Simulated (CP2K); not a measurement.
# Co (P-1) in CP2K: a series of runs, part 2 of 2

CP2K 2026.2. The steps go on from the part before.

## Step 5: Single point, PBE, collinear spin, zero start

co_scf.inp

```
&GLOBAL
  PROJECT co_scf
  RUN_TYPE ENERGY_FORCE
  PRINT_LEVEL LOW
&END GLOBAL
&FORCE_EVAL
  METHOD QS
  STRESS_TENSOR ANALYTICAL
  &DFT
    BASIS_SET_FILE_NAME BASIS_MOLOPT_UZH
    POTENTIAL_FILE_NAME POTENTIAL_UZH
    UKS T
    MULTIPLICITY 1
    &MGRID
      CUTOFF 850
      REL_CUTOFF 60
      NGRIDS 5
    &END MGRID
    &QS
      METHOD GPW
      EPS_DEFAULT 1.0E-10
    &END QS
    &KPOINTS
      SCHEME MONKHORST-PACK 5 10 10
      GAMMA_CENTERED T
      SYMMETRY T
      SYMMETRY_BACKEND SPGLIB
    &END KPOINTS
    &SCF
      SCF_GUESS ATOMIC
      EPS_SCF 1.0E-6
      MAX_SCF 150
      ADDED_MOS 16 16
      CHOLESKY OFF
      EPS_EIGVAL 1.0E-7
      &DIAGONALIZATION ON
        ALGORITHM STANDARD
      &END DIAGONALIZATION
      &MIXING ON
        METHOD PULAY_MIXING
        ALPHA 0.4
        BETA 1.5
        NBUFFER 6
      &END MIXING
      &SMEAR ON
        METHOD FERMI_DIRAC
        ELECTRONIC_TEMPERATURE [K] 580.226
      &END SMEAR
    &END SCF
    &XC
      &XC_FUNCTIONAL PBE
      &END XC_FUNCTIONAL
    &END XC
    &PRINT
      &KPOINTS ON
      &END KPOINTS
      &MULLIKEN ON
      &END MULLIKEN
      &MO ON
        ENERGIES T
        OCCUPATION_NUMBERS T
        &EACH
          QS_SCF 0
        &END EACH
        ADD_LAST NUMERIC
      &END MO
    &END PRINT
  &END DFT
  &SUBSYS
    &CELL
      A 4.8494620121 0.0000000000 0.0000000000
      B -0.8263757990 2.2930468576 0.0000000000
      C -0.8243669822 -1.0724507156 1.9831171212
      PERIODIC XYZ
    &END CELL
    &COORD
      SCALED
      Co  0.0000000000 0.0000000000 0.0000000000
      Co  0.5000000000 0.0000000000 0.0000000000
    &END COORD
    &KIND Co
      BASIS_SET DZVP-MOLOPT-PBE-GTH-q17
      POTENTIAL GTH-PBE-q17
    &END KIND
    &PRINT
      &ATOMIC_COORDINATES ON
      &END ATOMIC_COORDINATES
      &CELL ON
      &END CELL
      &SYMMETRY ON
      &END SYMMETRY
    &END PRINT
  &END SUBSYS
  &PRINT
    &FORCES ON
    &END FORCES
    &STRESS_TENSOR ON
    &END STRESS_TENSOR
  &END PRINT
&END FORCE_EVAL
```

Potentials or basis: POTENTIAL_UZH Co GTH-PBE-q17; DZVP-MOLOPT-PBE-GTH basis.

On the command line:

```sh
$ OMP_NUM_THREADS=1 cp2k.psmp -i co_scf.inp -o co_scf.out
```

co_scf.out:

```text

 CP2K| version string:                                       CP2K version 2026.2
 CP2K| Input file name                                                co_scf.inp

 GLOBAL| Force Environment number                                              1
 GLOBAL| Basis set file name                                    BASIS_MOLOPT_UZH
 GLOBAL| Potential file name                                       POTENTIAL_UZH
 GLOBAL| MM Potential file name                                     MM_POTENTIAL
 GLOBAL| Coordinate file name                                      __STD_INPUT__
 GLOBAL| Method name                                                        CP2K
 GLOBAL| Project name                                                     co_scf
 GLOBAL| Run type                                                   ENERGY_FORCE
 GLOBAL| FFT library                                                       FFTW3
[... 8 lines left out ...]
 GLOBAL| CPU model name                                                  UNKNOWN

 CELL| Volume [angstrom^3]:                                            22.052349
 CELL| Vector a [angstrom]:       4.849     0.000     0.000   |a| =     4.849462
[... 741 lines left out ...]
       2     Co       1         8.500000     8.500000     0.000000     0.000000
 # Total charge and spin       17.000000    17.000000     0.000000     0.000000

 !-----------------------------------------------------------------------------!

 ENERGY| Total FORCE_EVAL ( QS ) energy [hartree]           -290.701245174889095

 FORCES| Atomic forces [hartree/bohr]
 FORCES|   Atom     x               y               z               |f|
 FORCES|      1 -3.46868705E-15 -9.57748395E-15  3.80424721E-14   3.93826062E-14
 FORCES|      2  3.19649382E-13  1.12995368E-14  1.31345362E-14   3.20118607E-13
 FORCES| Sum     3.16180695E-13  1.72205282E-15  5.11770083E-14
 FORCES| Total atomic force                                       3.20300302E-13

 STRESS| Analytical stress tensor [bar]
 STRESS|                        x                   y                   z
 STRESS|      x       -1.00466383655E+05  -2.40184970243E+03  -4.61375125401E+04
 STRESS|      y       -2.40184970243E+03  -1.21363619578E+05  -9.61107285360E+03
 STRESS|      z       -4.61375125401E+04  -9.61107285360E+03  -9.83922934365E+04
 STRESS| 1/3 Trace                                            -1.06740765556E+05
 STRESS| Determinant                                          -9.33632727054E+14

 STRESS| Eigenvectors and eigenvalues of the analytical stress tensor [bar]
 STRESS|                        1                   2                   3
 STRESS| Eigenvalues  -1.48253686222E+05  -1.19086662956E+05  -5.28819474905E+04
 STRESS|      x           0.669917891263     -0.268772939238     -0.692077398923
 STRESS|      y           0.302219154462      0.950166959041     -0.076461314549
 STRESS|      z           0.678139809805     -0.157936243719      0.717762175987
```

Wall time 2.5 min (1 thread of Arm Neoverse V2, shared host); peak memory 0.45 GiB.

What came out:

- Free energy: -7910.3832 eV
- Pressure: -10.7 GPa
- Band gap on the k mesh: none (metal or under the smearing width)
- Net moment: 0.00 μB per cell
- Absolute moment: 0.00 μB per cell

Levels at points of the mesh, in eV from the Fermi level:
Spin up:
```csv
k point,band 13,band 14,band 15,band 16,band 17,band 18,band 19,band 20,band 21,band 22
"(0.00, 0.00, 0.00)",-1.72,-1.57,-0.35,-0.15,-0.15,0.00,0.40,0.86,7.62,18.66
"(0.00, 0.00, 0.50)",-0.43,-0.34,-0.13,-0.05,0.37,0.43,0.85,0.88,7.56,7.64
"(0.00, 0.50, 0.00)",-0.35,-0.32,-0.03,-0.02,0.08,0.32,0.80,0.85,7.16,7.50
"(0.00, 0.50, 0.50)",-0.20,-0.06,0.51,0.61,0.64,0.69,0.91,7.94,9.34,10.18
```
Spin down:
```
           k point  band 14  band 15  band 16  band 17  band 18  band 19  band 20  band 21
(0.00, 0.00, 0.00)    -1.57    -0.35    -0.15    -0.15     0.00     0.40     0.86     7.62
(0.00, 0.00, 0.50)    -0.34    -0.13    -0.05     0.37     0.43     0.85     0.88     7.56
(0.00, 0.50, 0.00)    -0.32    -0.03    -0.02     0.08     0.32     0.80     0.85     7.16
(0.00, 0.50, 0.50)    -0.06     0.51     0.61     0.64     0.69     0.91     7.94     9.34
```

Caveat: the basis of atomic orbitals isn't converged, which shifts pressures, moduli and gaps.

## Step 6: Summary

```csv
spin,MAX_SCF,MIXING METHOD,NBUFFER,MULTIPLICITY of the start,ADDED_MOS,gap on the mesh (eV),pressure (GPa),moment (μB)
"collinear, ferromagnetic start",150,PULAY_MIXING,6,5,"[16, 20]",-,1.3,3.64
"collinear, ferromagnetic start",150,PULAY_MIXING,6,9,"[16, 24]",-,1.3,3.64
off,100,BROYDEN_MIXING,8,-,[16],none,-10.7,-
"collinear, zero start",150,PULAY_MIXING,6,1,"[16, 16]",none,-10.7,0.00
```

Alike in all rows: task single point; level PBE; potentials or basis POTENTIAL_UZH Co GTH-PBE-q17; DZVP-MOLOPT-PBE-GTH basis; cell as given; k mesh 5 × 10 × 10; smearing fermi-dirac 0.05 eV.

Caveats: the basis of atomic orbitals isn't converged, which shifts pressures, moduli and gaps.

Absolute energies hang on the potentials; compare differences alone.
